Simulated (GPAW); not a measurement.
# ZrTiN2 (P4/mmm) in GPAW: a series of runs

The runs below take ZrTiN2 through density of states, band structure, with revPBE, PBEsol, PBEsol+U.

Everything below comes from runs of GPAW 26.7.0. Logs are shortened: lines on timing, memory, paths and dates and some standing lists are left out, and cuts for length are marked. The log counts tension as positive stress, the text compression.

## (1) Starting point

It takes space group P4/mmm (No. 123, tetragonal). Conventional cell: a = 3.159 Å, b = 3.159 Å, c = 4.460 Å, α = 90.00°, β = 90.00°, γ = 90.00°. Zr (site symmetry 4/mmm) is surrounded by 6 N at 2.23 Å. Ti (site symmetry 4/mmm) has 6 N at 2.23 Å as nearest neighbours. N (site symmetry 4/mmm) has 2 Ti at 2.23 Å and 4 Zr at 2.23 Å as nearest neighbours. Around N (site symmetry 4/mmm) lie 2 Zr at 2.23 Å and 4 Ti at 2.23 Å.

The cell comes from a database or a generator and needn't be the stable form of this composition.

## (2) Density of states, revPBE

Contents of run.py:

```python
import numpy as np
from ase.dft.bandgap import bandgap
from ase.io import read, write
from ase.units import GPa
from gpaw import GPAW, PW

atoms = read('POSCAR')

calc = GPAW(mode=PW(800),
            xc='revPBE',
            kpts={'size': (8, 8, 6), 'gamma': True},
            occupations={'name': 'improved-tetrahedron-method'},
            nbands=33,
            convergence={'density': 1e-05, 'energy': 1e-05},
            maxiter=150,
            txt='gpaw.txt')
atoms.calc = calc
energy = atoms.get_potential_energy()
forces = atoms.get_forces()
stress = atoms.get_stress()
calc.write('gs.gpw')
write('result.traj', atoms)
print(f'Energy: {energy:.6f} eV')
print('Forces (eV/A):')
print(forces.round(4))
print('Stress (GPa):', (stress / GPa).round(3))
print('Fermi level:', round(calc.get_fermi_level(), 4), 'eV')
print(f'Gap: {bandgap(calc)[0]:.4f} eV, direct: {bandgap(calc, direct=True)[0]:.4f} eV')

dense = calc.fixed_density(kpts={'size': (12, 12, 9), 'gamma': True}, update_fermi_level=True,
                           nbands=47, convergence={'bands': 'CBM+6.0', 'eigenstates': 1e-6}, txt='dos.txt')
ef = dense.get_fermi_level()
dos = dense.dos(shift_fermi_level=False)
energies = np.linspace(ef - 14, ef + 6, 401)
spins = [None]
columns = [energies] + [dos.raw_dos(energies, spin=s, width=0.0) for s in spins]
for symbol, l in [('N', 0), ('N', 1), ('Ti', 0), ('Ti', 1), ('Ti', 2), ('Zr', 0), ('Zr', 1), ('Zr', 2)]:
    for s in spins:
        columns.append(sum(dos.raw_pdos(energies, a=a.index, l=l, spin=s, width=0.0)
                           for a in atoms if a.symbol == symbol))
np.savetxt('dos.dat', np.array(columns).T, fmt='%.4f')
print('Fermi level on the dense mesh:', round(ef, 4), 'eV')
```

Contents of POSCAR:

```
ZrTiN2
1.0
    3.1587430000      0.0000000000      0.0000000000
    0.0000000000      3.1587430000      0.0000000000
    0.0000000000      0.0000000000      4.4596630000
Zr Ti N
1 1 2
Direct
    0.0000000000      0.0000000000      0.0000000000
    0.5000000000      0.5000000000      0.5000000000
    0.5000000000      0.5000000000      0.0000000000
    0.0000000000      0.0000000000      0.5000000000
```

Potentials or basis: the program's PAW data sets (release 1.2.1) made for this functional, pw.

Command:

```console
> OMP_NUM_THREADS=1 python run.py
```

gpaw.txt:

```text
__  _  _
 | _ |_)|_||  |
 |__||  | ||/\| - 26.7.0

Input parameters:
  mode=PW(ecut=800.0),
  convergence={'density': 1e-05, 'energy': 1e-05},
  kpts=MonkhorstPack(size=(8, 8, 6), gamma=True),
  maxiter=150,
  nbands=33,
  occupations=Occupations(name='improved-tetrahedron-method'),
  xc=XC(name='revPBE')

Diagonalizing LCAO Hamiltonian
Converting LCAO to pw mode
   .-------.
  /|       |
 * |       |
 | |  Ti   |
 | |       |
 N .-------.
 |/   N   /
 Zr------*

Atoms  # Å, Bohr magnetons
|   | symbol |        x |        y |        z |    initial magnetic moments |
|---|--------|----------|----------|----------|-----------------------------|
| 0 |     Zr | 0.000000 | 0.000000 | 0.000000 | ( 0.0000,  0.0000,  0.0000) |
| 1 |     Ti | 1.579371 | 1.579371 | 2.229831 | ( 0.0000,  0.0000,  0.0000) |
| 2 |      N | 1.579371 | 1.579371 | 0.000000 | ( 0.0000,  0.0000,  0.0000) |
| 3 |      N | 0.000000 | 0.000000 | 2.229831 | ( 0.0000,  0.0000,  0.0000) |

Unit cell  # Å
| periodic |        x |        y |        z |  lengths |    angles |
|----------|----------|----------|----------|----------|-----------|
|      yes | 3.158743 | 0.000000 | 0.000000 | 3.158743 | 90.000000 |
|      yes | 0.000000 | 3.158743 | 0.000000 | 3.158743 | 90.000000 |
|      yes | 0.000000 | 0.000000 | 4.459663 | 4.459663 | 90.000000 |

Number of symmetries: 16
Symmetry operations  # r_c * U_cc + t_c -> r_c
|    | kind |            matrix            |
|----|------|------------------------------|
|  0 |  E   |  1, 0, 0,  0, 1, 0,  0, 0, 1 |
|  1 |  σ   |  1, 0, 0,  0, 1, 0,  0, 0,-1 |
|  2 |  σ   |  1, 0, 0,  0,-1, 0,  0, 0, 1 |
|  3 |  C2  |  1, 0, 0,  0,-1, 0,  0, 0,-1 |
|  4 |  σ   |  0, 1, 0,  1, 0, 0,  0, 0, 1 |
|  5 |  C2  |  0, 1, 0,  1, 0, 0,  0, 0,-1 |
|  6 |  C4  |  0, 1, 0, -1, 0, 0,  0, 0, 1 |
|  7 |  S4  |  0, 1, 0, -1, 0, 0,  0, 0,-1 |
|  8 |  C4  |  0,-1, 0,  1, 0, 0,  0, 0, 1 |
|  9 |  S4  |  0,-1, 0,  1, 0, 0,  0, 0,-1 |
| 10 |  σ   |  0,-1, 0, -1, 0, 0,  0, 0, 1 |
| 11 |  C2  |  0,-1, 0, -1, 0, 0,  0, 0,-1 |
| 12 |  σ   | -1, 0, 0,  0, 1, 0,  0, 0, 1 |
| 13 |  C2  | -1, 0, 0,  0, 1, 0,  0, 0,-1 |
| 14 |  C2  | -1, 0, 0,  0,-1, 0,  0, 0, 1 |
| 15 |  i   | -1, 0, 0,  0,-1, 0,  0, 0,-1 |

BZ-sampling:
[... 107 lines left out ...]
      filter: 1.11  # [Å]
      core: 0.96  # [Å]
    projectors
    | kind |    occ | energy [eV] | rcut [Å] |
    |------|--------|-------------|----------|
    |   2s |  2.000 |     -18.619 |    0.603 |
    |   2p |  3.000 |      -7.035 |    0.529 |
    |    s |        |       8.592 |    0.603 |
    |    p |        |      20.177 |    0.529 |
    |    d |        |       0.000 |    0.577 |

    Using partial waves for N as LCAO basis

Reference energy: -124092.580815  # eV

eigensolver:
  PPCG
  Converge bands: occupied
  niter=2

density mixing:
  MSR1-Mixer
  Pratt-step length: 0.05
  Maximum mixing coefficient: 0.75
  Old densities: 10
  SVD Regularization: 0.005
  Good broyden scale: 1.0
  Trust region scale: 1.0
  Backstep threshold: 4.0
  History deletion threshold: 6.0
  Fourier metric: weight=20.0, sigma=0.015

occupation numbers:
  TetrahedronMethod(rcell=[[0.31658162756514224, 0.0, 0.0], [0.0, 0.31658162756514224, 0.0], [0.0, 0.0, 0.22423218974169123]], size=[8, 8, 6], bz2ibzmap=[38, 37, 36, 37, 38, 39, 34, 33, 32, 33, 34, 35, 30, 29, 28, 29, 30, 31, 26, 25, 24, 25, 26, 27, 30, 29, 28, 29, 30, 31, 34, 33, 32, 33, 34, 35, 38, 37, 36, 37, 38, 39, 54, 53, 52, 53, 54, 55, 34, 33, 32, 33, 34, 35, 22, 21, 20, 21, 22, 23, 18, 17, 16, 17, 18, 19, 14, 13, 12, 13, 14, 15, 18, 17, 16, 17, 18, 19, 22, 21, 20, 21, 22, 23, 34, 33, 32, 33, 34, 35, 50, 49, 48, 49, 50, 51, 30, 29, 28, 29, 30, 31, 18, 17, 16, 17, 18, 19, 10, 9, 8, 9, 10, 11, 6, 5, 4, 5, 6, 7, 10, 9, 8, 9, 10, 11, 18, 17, 16, 17, 18, 19, 30, 29, 28, 29, 30, 31, 46, 45, 44, 45, 46, 47, 26, 25, 24, 25, 26, 27, 14, 13, 12, 13, 14, 15, 6, 5, 4, 5, 6, 7, 2, 1, 0, 1, 2, 3, 6, 5, 4, 5, 6, 7, 14, 13, 12, 13, 14, 15, 26, 25, 24, 25, 26, 27, 42, 41, 40, 41, 42, 43, 30, 29, 28, 29, 30, 31, 18, 17, 16, 17, 18, 19, 10, 9, 8, 9, 10, 11, 6, 5, 4, 5, 6, 7, 10, 9, 8, 9, 10, 11, 18, 17, 16, 17, 18, 19, 30, 29, 28, 29, 30, 31, 46, 45, 44, 45, 46, 47, 34, 33, 32, 33, 34, 35, 22, 21, 20, 21, 22, 23, 18, 17, 16, 17, 18, 19, 14, 13, 12, 13, 14, 15, 18, 17, 16, 17, 18, 19, 22, 21, 20, 21, 22, 23, 34, 33, 32, 33, 34, 35, 50, 49, 48, 49, 50, 51, 38, 37, 36, 37, 38, 39, 34, 33, 32, 33, 34, 35, 30, 29, 28, 29, 30, 31, 26, 25, 24, 25, 26, 27, 30, 29, 28, 29, 30, 31, 34, 33, 32, 33, 34, 35, 38, 37, 36, 37, 38, 39, 54, 53, 52, 53, 54, 55, 54, 53, 52, 53, 54, 55, 50, 49, 48, 49, 50, 51, 46, 45, 44, 45, 46, 47, 42, 41, 40, 41, 42, 43, 46, 45, 44, 45, 46, 47, 50, 49, 48, 49, 50, 51, 54, 53, 52, 53, 54, 55, 58, 57, 56, 57, 58, 59], parallel_layout=<1x1x1>)

poisson solver:
  ecut: 6400.0  # eV

xc functional:
  name: revPBE with 2 nearest neighbor stencil

convergence criteria:
- Maximum integral of absolute [dens]ity change: 1e-05 electrons / valence electron
- Maximum [total energy] change in last 3 cyles: 1e-05 eV / valence electron
- Maximum integral of absolute [eigenst]ate change: 4e-08 eV^2 / valence electron
maximum number of iterations: 150

SCF iterations
|iter     | |      energy | eigst |  dens |
|---------|-|-------------|-------|-------|
|iter:   1| |  -40.151427 | +0.28 |       |
|iter:   2| |  -38.721913 | -1.57 | -0.88 |
|iter:   3| |  -36.066418 | -0.92 | -0.95 |
|iter:   4| |  -36.064402 | -2.56 | -1.57 |
|iter:   5| |  -36.074173 | -2.92 | -1.75 |
|iter:   6| |  -36.071407 | -3.10 | -1.94 |
|iter:   7| |  -36.068883 | -3.94 | -2.55 |
|iter:   8| |  -36.068867 | -5.25 | -3.06 |
|iter:   9| |  -36.068884c| -6.10 | -3.48 |
|iter:  10| |  -36.068887c| -7.19 | -4.04 |
|iter:  11| |  -36.068887c| -8.22c| -4.65 |
|iter:  12| |  -36.068887c| -8.87c| -5.52c|

Converged in 12 steps
Energy contributions relative to reference atoms: (reference = -124092.580815)

Energy contributions:
  Kinetic:          30.518369
  Coulomb:         -34.258305
  Zero:              0.516305
  External:          0.000000
  Xc:              -32.845256
  Entropy:           0.000000
  Spinorbit:         0.000000
  ----------------------------
  Free energy:     -36.068887
  Extrapolated:    -36.068887

dipole moment: (-19.353414, -19.353414, -27.319772)  # |e|*Ang

Fermi level: 12.269
Eigenvalues  # (at kpt = [0.000, 0.000, 0.000])
| band index |      eig [eV] | occ [0-2] |
|------------|---------------|-----------|
|          0 |       -45.796 |     2.000 |
|        ... |               |           |
|         12 |         9.138 |     2.000 |
|         13 |         9.146 |     2.000 |
|         14 |         9.924 |     2.000 |
|         15 |         9.924 |     2.000 |
|         16 |         9.981 |     2.000 |
|         17 |        11.770 |     2.000 |
[... 8 lines left out ...]
|         26 |        16.841 |     0.000 |
|         27 |        22.153 |     0.000 |
|        ... |               |           |
|         32 |        38.036 |     0.000 |

No gap
No difference between direct/indirect transitions

Forces  # eV/Ang
|        x |        y |       z |
|----------|----------|---------|
| -0.00000 | -0.00000 | 0.00000 |  # Zr   0
|  0.00000 |  0.00000 | 0.00000 |  # Ti   1
|  0.00000 |  0.00000 | 0.00000 |  # N    2
| -0.00000 |  0.00000 | 0.00000 |  # N    3

Stress tensor  # eV/Ang^3
|        x |        y |        z |
|----------|----------|----------|
| 0.003782 | 0.000000 | 0.000000 |
| 0.000000 | 0.003782 | 0.000000 |
| 0.000000 | 0.000000 | 0.003742 |

# Writing to gs.gpw (mode='')
```

It took 4.7 min on 1 thread of Arm Neoverse V2, shared host; peak memory 0.65 GiB.

Results:

```yaml
Free_energy: -36.0689 eV
Pressure: -0.6 GPa
Band_gap_on_the_k_mesh: none (metal or under the smearing width)
Density_of_states_at_the_Fermi_level: 1.76 states/eV per cell
```

Levels at points of the mesh, in eV from the Fermi level:
```tsv
k point	band 15	band 16	band 17	band 18	band 19	band 20
(0.00, 0.00, 0.00)	-2.34	-2.34	-2.29	-0.50	-0.50	-0.46
(0.00, 0.00, 0.50)	-3.18	-3.18	-2.22	-1.76	0.82	1.29
(0.50, 0.00, 0.00)	-4.71	-4.08	0.58	1.07	1.31	2.12
(0.50, 0.00, 0.50)	-5.07	-5.05	1.30	1.42	1.59	3.35
(0.50, 0.50, 0.00)	-3.06	-3.03	-3.03	-2.66	1.46	1.86
(0.50, 0.50, 0.50)	-4.33	-4.33	0.49	0.49	1.62	1.62
```

States per cell in windows of 0.5 eV (zero at the Fermi level; states under -8 eV left out):
```tsv
from (eV)	total
-8.0	0.06
-7.5	0.29
-7.0	0.78
-6.5	1.22
-6.0	1.12
-5.5	2.34
-5.0	2.76
-4.5	1.58
-4.0	1.15
-3.5	0.60
-3.0	0.11
-2.5	0.11
-2.0	0.21
-1.5	0.35
-1.0	0.49
-0.5	0.78
0.0	1.08
0.5	1.51
1.0	1.73
1.5	1.53
2.0	1.35
2.5	2.23
3.0	2.50
3.5	1.37
4.0	0.98
4.5	0.75
```

## (3) Band structure, PBEsol

Contents of run.py:

```python
from ase import Atoms
from ase.dft.bandgap import bandgap
from ase.io import write
from ase.units import GPa
from gpaw import GPAW, PW, setup_paths

setup_paths.insert(0, '.')

atoms = Atoms(['Zr', 'Ti', 'N', 'N'],
              cell=[[3.158743, 0.0, 0.0],
                    [0.0, 3.158743, 0.0],
                    [0.0, 0.0, 4.459663]],
              scaled_positions=[[0.0, 0.0, 0.0],
                                [0.5, 0.5, 0.5],
                                [0.5, 0.5, 0.0],
                                [0.0, 0.0, 0.5]],
              pbc=True)

calc = GPAW(mode=PW(800),
            xc='PBEsol',
            kpts={'size': (7, 7, 5), 'gamma': True},
            occupations={'name': 'fermi-dirac', 'width': 0.05},
            nbands=33,
            convergence={'density': 1e-05, 'energy': 1e-05},
            maxiter=150,
            txt='gpaw.txt')
atoms.calc = calc
energy = atoms.get_potential_energy()
forces = atoms.get_forces()
stress = atoms.get_stress()
calc.write('gs.gpw')
write('result.traj', atoms)
print(f'Energy: {energy:.6f} eV')
print('Forces (eV/A):')
print(forces.round(4))
print('Stress (GPa):', (stress / GPa).round(3))
print('Fermi level:', round(calc.get_fermi_level(), 4), 'eV')
print(f'Gap: {bandgap(calc)[0]:.4f} eV, direct: {bandgap(calc, direct=True)[0]:.4f} eV')

path = atoms.cell.bandpath('GXMGZRAZ,XR,MA', npoints=80, eps=1e-4)
bs_calc = calc.fixed_density(kpts=path, symmetry='off', nbands=47,
                             convergence={'bands': 'CBM+6.0', 'eigenstates': 1e-6}, txt='bands.txt')
bs = bs_calc.band_structure()
bs.write('bs.json')
print(f'Gap on the path: {bandgap(bs_calc)[0]:.4f} eV')
```

Potentials or basis: PAW data sets generated in the run's folder for this functional, pw.

Command:

```console
> gpaw-setup -f PBEsol N Ti Zr
> OMP_NUM_THREADS=1 python run.py
```

gpaw.txt:

```text
__  _  _
 | _ |_)|_||  |
 |__||  | ||/\| - 26.7.0

Input parameters:
  mode=PW(ecut=800.0),
  convergence={'density': 1e-05, 'energy': 1e-05},
  kpts=MonkhorstPack(size=(7, 7, 5), gamma=True),
  maxiter=150,
  nbands=33,
  occupations=Occupations(name='fermi-dirac', width=0.05),
  xc=XC(name='PBEsol')

Diagonalizing LCAO Hamiltonian
Converting LCAO to pw mode
   .-------.
  /|       |
 * |       |
 | |  Ti   |
 | |       |
 N .-------.
 |/   N   /
 Zr------*

Atoms  # Å, Bohr magnetons
|   | symbol |        x |        y |        z |    initial magnetic moments |
|---|--------|----------|----------|----------|-----------------------------|
| 0 |     Zr | 0.000000 | 0.000000 | 0.000000 | ( 0.0000,  0.0000,  0.0000) |
| 1 |     Ti | 1.579371 | 1.579371 | 2.229831 | ( 0.0000,  0.0000,  0.0000) |
| 2 |      N | 1.579371 | 1.579371 | 0.000000 | ( 0.0000,  0.0000,  0.0000) |
| 3 |      N | 0.000000 | 0.000000 | 2.229831 | ( 0.0000,  0.0000,  0.0000) |

Unit cell  # Å
| periodic |        x |        y |        z |  lengths |    angles |
[... 201 lines left out ...]
Energy contributions:
  Kinetic:          23.980246
  Coulomb:         -28.513005
  Zero:              0.515436
  External:          0.000000
  Xc:              -35.838956
  Entropy:          -0.013442
  Spinorbit:         0.000000
  ----------------------------
  Free energy:     -39.869721
  Extrapolated:    -39.863000

dipole moment: (-19.373556, -19.373556, -27.348498)  # |e|*Ang

Fermi level: 12.057
Eigenvalues  # (at kpt = [0.000, 0.000, 0.000])
| band index |      eig [eV] | occ [0-2] |
|------------|---------------|-----------|
|          0 |       -45.673 |     2.000 |
|        ... |               |           |
|         12 |         8.928 |     2.000 |
|         13 |         8.928 |     2.000 |
|         14 |         9.717 |     2.000 |
|         15 |         9.717 |     2.000 |
|         16 |         9.780 |     2.000 |
|         17 |        11.518 |     2.000 |
[... 8 lines left out ...]
|         26 |        16.683 |     0.000 |
|         27 |        21.773 |     0.000 |
|        ... |               |           |
|         32 |        37.613 |     0.000 |

No gap
No difference between direct/indirect transitions

Forces  # eV/Ang
|        x |        y |       z |
|----------|----------|---------|
|  0.00000 |  0.00000 | 0.00000 |  # Zr   0
| -0.00000 | -0.00000 | 0.00000 |  # Ti   1
|  0.00000 |  0.00000 | 0.00000 |  # N    2
|  0.00000 |  0.00000 | 0.00000 |  # N    3

Stress tensor  # eV/Ang^3
|        x |        y |        z |
|----------|----------|----------|
| 0.065701 | 0.000000 | 0.000000 |
| 0.000000 | 0.065701 | 0.000000 |
| 0.000000 | 0.000000 | 0.079362 |

# Writing to gs.gpw (mode='')
```

stdout:

```text
Energy: -39.863000 eV
Forces (eV/A):
[[ 0.  0.  0.]
 [-0. -0.  0.]
 [ 0.  0.  0.]
 [ 0.  0.  0.]]
Stress (GPa): [10.526 10.526 12.715  0.     0.     0.   ]
Fermi level: 12.057 eV
Gap: 0.0000 eV, direct: 0.0000 eV
Gap on the path: 0.0000 eV
```

It took 1.9 min on 1 thread of Arm Neoverse V2, shared host; peak memory 0.44 GiB.

What came out:

```
Free energy             : -39.8697 eV
Pressure                : -11.3 GPa
Band gap along the path : none (metal or under the smearing width)
```

Stress tensor (GPa, compression positive):
```
-10.53   0.00   0.00
  0.00 -10.53   0.00
  0.00   0.00 -12.72
```

Levels at the corners of the path, in eV from the Fermi level:
| point | band 14 | band 15 | band 16 | band 17 | band 18 | band 19 | band 20 | band 21 |
| --- | --- | --- | --- | --- | --- | --- | --- | --- |
| Γ | -3.13 | -2.34 | -2.34 | -2.28 | -0.54 | -0.54 | -0.50 | 0.61 |
| X | -5.36 | -4.75 | -4.10 | 0.56 | 1.06 | 1.29 | 2.10 | 2.30 |
| M | -3.13 | -3.13 | -3.01 | -3.01 | -2.65 | 1.44 | 1.85 | 1.99 |
| Γ | -3.13 | -2.34 | -2.34 | -2.28 | -0.54 | -0.54 | -0.50 | 0.61 |
| Z | -3.35 | -3.17 | -3.17 | -2.26 | -1.83 | 0.77 | 1.28 | 1.28 |
| R | -5.71 | -5.10 | -5.09 | 1.29 | 1.40 | 1.59 | 3.36 | 3.55 |
| A | -5.26 | -4.33 | -4.33 | 0.48 | 0.48 | 1.61 | 1.61 | 1.85 |
| Z | -3.35 | -3.17 | -3.17 | -2.26 | -1.83 | 0.77 | 1.28 | 1.28 |
| X | -5.36 | -4.75 | -4.10 | 0.56 | 1.06 | 1.29 | 2.10 | 2.30 |
| R | -5.71 | -5.10 | -5.09 | 1.29 | 1.40 | 1.59 | 3.36 | 3.55 |
| M | -3.13 | -3.13 | -3.01 | -3.01 | -2.65 | 1.44 | 1.85 | 1.99 |
| A | -5.26 | -4.33 | -4.33 | 0.48 | 0.48 | 1.61 | 1.61 | 1.85 |

## (4) Band structure, PBEsol+U

run.py: that of step 3 with these lines changed.

```diff
@@ -22,2 +22,3 @@
             occupations={'name': 'fermi-dirac', 'width': 0.05},
+            setups={'Ti': ':d,1.0'},
             nbands=33,
```

Command:

```console
> gpaw-setup -f PBEsol N Ti Zr
> OMP_NUM_THREADS=1 python run.py
```

Run time: 1.9 min. Hardware: 1 thread of Arm Neoverse V2, shared host; peak memory 0.44 GiB.

The run converged. Its results:

- Free energy: -39.0656 eV
- Pressure: -10.7 GPa
- Band gap along the path: none (metal or under the smearing width)

Stress tensor (GPa, compression positive):
```
-10.01   0.00   0.00
  0.00 -10.01   0.00
  0.00   0.00 -12.05
```

Levels at the corners of the path, in eV from the Fermi level:
```csv
point,band 15,band 16,band 17,band 18,band 19,band 20
Γ,-2.38,-2.38,-2.31,-0.54,-0.54,-0.49
X,-4.77,-4.13,0.58,1.06,1.34,2.15
M,-3.15,-3.05,-3.05,-2.69,1.53,1.90
Γ,-2.38,-2.38,-2.31,-0.54,-0.54,-0.49
Z,-3.19,-3.19,-2.28,-1.83,0.85,1.30
R,-5.11,-5.11,1.31,1.45,1.61,3.37
A,-4.35,-4.35,0.48,0.48,1.57,1.57
Z,-3.19,-3.19,-2.28,-1.83,0.85,1.30
X,-4.77,-4.13,0.58,1.06,1.34,2.15
R,-5.11,-5.11,1.31,1.45,1.61,3.37
M,-3.15,-3.05,-3.05,-2.69,1.53,1.90
A,-4.35,-4.35,0.48,0.48,1.57,1.57
```

Caveat: U without spin polarisation on a metal has little footing.

## (5) Band structure, PBEsol+U

run.py: that of step 4 with these lines changed.

```diff
@@ -22,3 +22,3 @@
             occupations={'name': 'fermi-dirac', 'width': 0.05},
-            setups={'Ti': ':d,1.0'},
+            setups={'Ti': ':d,2.0'},
             nbands=33,
```

Command:

```console
> gpaw-setup -f PBEsol N Ti Zr
> OMP_NUM_THREADS=1 python run.py
```

Run time: 1.9 min. Hardware: 1 thread of Arm Neoverse V2, shared host; peak memory 0.44 GiB.

The run converged. Its results:

| Item | Value |
| --- | --- |
| Free energy | -38.2751 eV |
| Pressure | -10.1 GPa |
| Band gap along the path | none (metal or under the smearing width) |

Stress tensor (GPa, compression positive):
```
 -9.49   0.00   0.00
  0.00  -9.49   0.00
  0.00   0.00 -11.35
```

Levels at the corners of the path, in eV from the Fermi level:
```csv
point,band 14,band 15,band 16,band 17,band 18,band 19,band 20,band 21
Γ,-3.22,-2.42,-2.42,-2.35,-0.55,-0.55,-0.48,0.76
X,-5.47,-4.78,-4.17,0.59,1.06,1.40,2.22,2.25
M,-3.18,-3.18,-3.08,-3.08,-2.73,1.63,1.96,2.15
Γ,-3.22,-2.42,-2.42,-2.35,-0.55,-0.55,-0.48,0.76
Z,-3.47,-3.22,-3.22,-2.31,-1.82,0.94,1.32,1.32
R,-5.77,-5.13,-5.12,1.33,1.50,1.62,3.37,3.51
A,-5.33,-4.38,-4.38,0.49,0.49,1.54,1.54,1.97
Z,-3.47,-3.22,-3.22,-2.31,-1.82,0.94,1.32,1.32
X,-5.47,-4.78,-4.17,0.59,1.06,1.40,2.22,2.25
R,-5.77,-5.13,-5.12,1.33,1.50,1.62,3.37,3.51
M,-3.18,-3.18,-3.08,-3.08,-2.73,1.63,1.96,2.15
A,-5.33,-4.38,-4.38,0.49,0.49,1.54,1.54,1.97
```

Caveat: U without spin polarisation on a metal has little footing.

(Part 1 of 2 ends here.)
